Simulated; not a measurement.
# MgHOF, one structure, two calculations

Cell: an entry of the Crystallography Open Database (COD) whose atoms were relaxed with PBE, the cell held.

```cif
data_MgHOF
_symmetry_space_group_name_H-M 'Pnma'
_symmetry_Int_Tables_number 62
_cell_length_a 10.1299
_cell_length_b 3.0723
_cell_length_c 4.6760
_cell_angle_alpha 90.000
_cell_angle_beta 90.000
_cell_angle_gamma 90.000
loop_
_atom_site_label
_atom_site_type_symbol
_atom_site_symmetry_multiplicity
_atom_site_Wyckoff_symbol
_atom_site_fract_x
_atom_site_fract_y
_atom_site_fract_z
Mg Mg 4 c 0.1321 0.7500 0.5120
H H 4 c 0.9320 0.7500 0.9183
O O 4 c 0.4513 0.7500 0.7848
F F 4 c 0.2053 0.2500 0.7575
```

One atom of each set is listed.

First run. All values are calculated (DFT, PBE, plane waves and PAW, scalar-relativistic, 420 eV cutoff, Γ-centred 3×7×5 k-points, Fermi–Dirac smearing 0.02 eV), not measured.

| site | V_zz (10²¹ V/m²) | η |
| --- | --- | --- |
| Mg | -0.48 | 0.71 |
| H | 4.19 | 0.00 |
| O | 12.18 | 0.07 |
| F | -3.39 | 0.37 |

Second run. The same atoms and settings, except that the functional is r2SCAN and the cutoff is 500 eV.

(1) Given the first result, estimate the second.

Results:

(1) 

```
site   V_zz     η  change of V_zz
  Mg  -0.46  0.70           +0.02
   H   4.11  0.00           -0.08
   O  12.58  0.07           +0.40
   F  -3.40  0.30           -0.01
```

The largest change of V_zz is on O, from 12.18 to 12.58. In per cent, |V_zz| changes by -2 on H, +3 on O, 0 on F (all sites that start above 0.5).

For the second run: The largest force is 0.4 eV/Å, so the atoms aren't at the calculated equilibrium and relaxing them would move these values.

Of two timed runs behind this (inputs of 16 atoms), the shorter needed 36 s of wall time and the longer 51 s, on one thread of Arm Neoverse V2. Launch command: `dft run input.yaml --threads 1 --pin off --max-ram 2560MiB --backend cpu --events-out ev --progress --plain --runs-dir out`. The hosts were shared with other jobs. The program was a development build.
